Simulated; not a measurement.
MnSe:

```xyz
2
Lattice="0.0000 2.7343 2.7343 2.7343 0.0000 2.7343 2.7343 2.7343 0.0000" Properties=species:S:1:pos:R:3 pbc="T T T"
Se    2.7343    2.7343    2.7343
Mn    0.0000    0.0000    0.0000
```

The cell is a database's computed one.

| Property | Result |
| --- | --- |
| Program | unnamed code |
| Task | relaxation of cell and atoms |
| Functional | revPBE |
| Dispersion | D4 |
| Potentials or basis | all-electron LAPW, scalar-relativistic |
| Basis error allowed | 0.001 eV/atom |
| k mesh | 8 × 8 × 8 |
| Occupations | fermi-dirac, width 0.05 eV |
| Spin | collinear spin, ferromagnetic start |
| Starting moments | [0.0, 4.0] μB |

At the start: volume 20.44 Å³/atom.

Q: Where does the relaxation end?

A: Over 5 steps the energy falls by 39.4 meV/atom and the volume is 18.49 Å³/atom (-9.6 %); space group Fm-3m (No. 225, to 0.05 Å); moment 4.61 μB per cell.

Step by step:
```tsv
step	energy change (eV)	largest force (eV/Å)	volume (Å³)
1	0.0000	0.0000	40.89
2	-0.0770	0.0000	36.42
3	-0.0787	0.0000	37.02
4	-0.0787	0.0000	36.98
5	-0.0787	0.0000	36.98
```

Final structure:
```cif
data_structure
_symmetry_space_group_name_H-M 'P 1'
_symmetry_Int_Tables_number 1
_cell_length_a 3.7395
_cell_length_b 3.7395
_cell_length_c 3.7395
_cell_angle_alpha 60.000
_cell_angle_beta 60.000
_cell_angle_gamma 60.000
_cell_volume 36.98
loop_
_atom_site_label
_atom_site_type_symbol
_atom_site_fract_x
_atom_site_fract_y
_atom_site_fract_z
_atom_site_occupancy
Se1 Se 0.50000 0.50000 0.50000 1
Mn1 Mn 0.00000 0.00000 0.00000 1
```

Caveat: a cell with one magnetic atom can't hold antiferromagnetic order, which such compounds often take.

A run of the revPBE+D4 cell relaxation behind this (2 atoms in its input) took 37 s of wall time on 2 threads of Arm Neoverse V1, with a peak memory of 0.41 GiB. Launch command: `dft run input.yaml --threads 2 --pin off --max-ram 6144MiB --backend cpu --events-out ev --progress --plain --runs-dir out`. The host was shared, so the time is rough. The program was a development build.
